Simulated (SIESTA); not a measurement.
A run of SIESTA 5.4.2 is set up as follows.

File La3InN.fdf:

```
SystemName                      La3InN
SystemLabel                     La3InN
NumberOfSpecies                 3
NumberOfAtoms                   5
%block ChemicalSpeciesLabel
  1  57 La
  2  49 In
  3   7 N
%endblock ChemicalSpeciesLabel

LatticeConstant                 1.0 Ang
%block LatticeVectors
     5.1275000000     0.0000000000     0.0000000000
     0.0000000000     5.1275000000     0.0000000000
     0.0000000000     0.0000000000     5.1275000000
%endblock LatticeVectors
AtomicCoordinatesFormat         Fractional
%block AtomicCoordinatesAndAtomicSpecies
     0.5000000000     0.0000000000     0.5000000000  1  La
     0.0000000000     0.5000000000     0.5000000000  1  La
     0.5000000000     0.5000000000     0.0000000000  1  La
     0.0000000000     0.0000000000     0.0000000000  2  In
     0.5000000000     0.5000000000     0.5000000000  3  N
%endblock AtomicCoordinatesAndAtomicSpecies

%block kgrid.MonkhorstPack
    5   0   0  0.0
    0   5   0  0.0
    0   0   5  0.0
%endblock kgrid.MonkhorstPack
XC.Functional                   GGA
XC.Authors                      PBE
PAO.BasisSize                   DZP
PAO.EnergyShift                 0.003 Ry
Mesh.Cutoff                     800 Ry
OccupationFunction              FD
ElectronicTemperature           0.05 eV
MaxSCFIterations                120
SCF.MustConverge                false
SCF.Mixer.Method                Pulay
SCF.Mixer.Weight                0.25
SCF.Mixer.History               8
SCF.DM.Tolerance                5.0e-05
SCF.H.Tolerance                 1.0e-03 eV
WriteForces                     true
Charge.Mulliken                 end
Charge.Hirshfeld                end
Charge.Voronoi                  end
SaveRho                         true
SaveElectrostaticPotential      true
%block PAO.Basis
  La 5
  n=5 0 2
    4.181 0.000
  n=6 0 2
    9.500 0.000
  n=5 1 2
    4.927 0.000
  n=6 1 1
    9.500
  n=5 2 2
    8.496 0.000
  In 4
  n=5 0 2
    6.996 0.000
  n=5 1 2
    9.500 0.000
  n=4 2 2
    4.106 0.000
  n=5 2 1
    9.500
%endblock PAO.Basis
```

Potentials or basis: PseudoDojo 0.4 standard (PBE files), DZP (energy shift 0.003 Ry; two zetas on semicore shells).

The run is started by

```sh
$ siesta La3InN.fdf > La3InN.out 2>&1
```

Q: Estimate the band gap on the k mesh.

A: None (metal or under the smearing width).

Q: What does it give for the pressure?

A: 4.4 GPa.

Caveat: the basis of atomic orbitals isn't converged, which shifts pressures, moduli and gaps. The run has no spin-orbit coupling, so splittings on La are missing.

Cost: the PBE single point behind this (5 atoms in its input) needed 5.1 min of wall time on one thread of Arm Neoverse V1. The host was shared with other jobs, which can slow a run.
